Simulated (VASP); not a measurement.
Write the native input for VASP 6.6.1 that does the following.

| Quantity | Value |
| --- | --- |
| Task | single point |
| Functional | LDA |
| Potentials or basis | VASP PAW LDA potentials, release 64 (Ta_pv, S) |
| Cutoff | 520 eV |
| k mesh | 18 × 18 × 14 |
| Occupations | gaussian, width 0.15 eV |
| Spin | no spin polarisation |
| Dipole correction | no |
| Further INCAR settings | ALGO = Fast; EDIFF = 1e-06; NBANDS = 16 |

The structure of TaS lies in POSCAR:

```
TaS
1.0
    3.2808899246      0.0000000000      0.0000000000
   -1.6404449623      2.8413340218      0.0000000000
    0.0000000000      0.0000000000      3.3327070000
Ta S
1 1
Direct
    0.6666666667      0.3333333333      0.0000000000
    0.0000000000      0.0000000000      0.5000000000
```

The cell comes from a database or a generator and needn't be the stable form of this composition.

One way to write it, as run:

INCAR

```
SYSTEM = TaS
PREC = Accurate
ENCUT = 520
EDIFF = 1E-6
ISMEAR = 0
SIGMA = 0.15
LREAL = .FALSE.
LASPH = .TRUE.
NELM = 100
ALGO = Fast
ISIF = 2
LWAVE = .FALSE.
LCHARG = .FALSE.
NBANDS = 16
```

KPOINTS

```
Automatic mesh
0
G
  18 18 14
  0 0 0
```

Potentials or basis: VASP PAW LDA potentials, release 64 (Ta_pv, S).

Command:

```bash
$ cat potpaw_LDA.64/Ta_pv/POTCAR potpaw_LDA.64/S/POTCAR > POTCAR
$ mpirun -np 1 vasp_std > vasp.out
```

Results of the run:

The pressure is -9.9 GPa. The band gap on the k mesh is none (metal or under the smearing width).

It took 43 s on 1 thread of Intel(R) Xeon(R) 6975P-C (Granite Rapids), with other jobs on the host, peak memory 0.24 GiB.
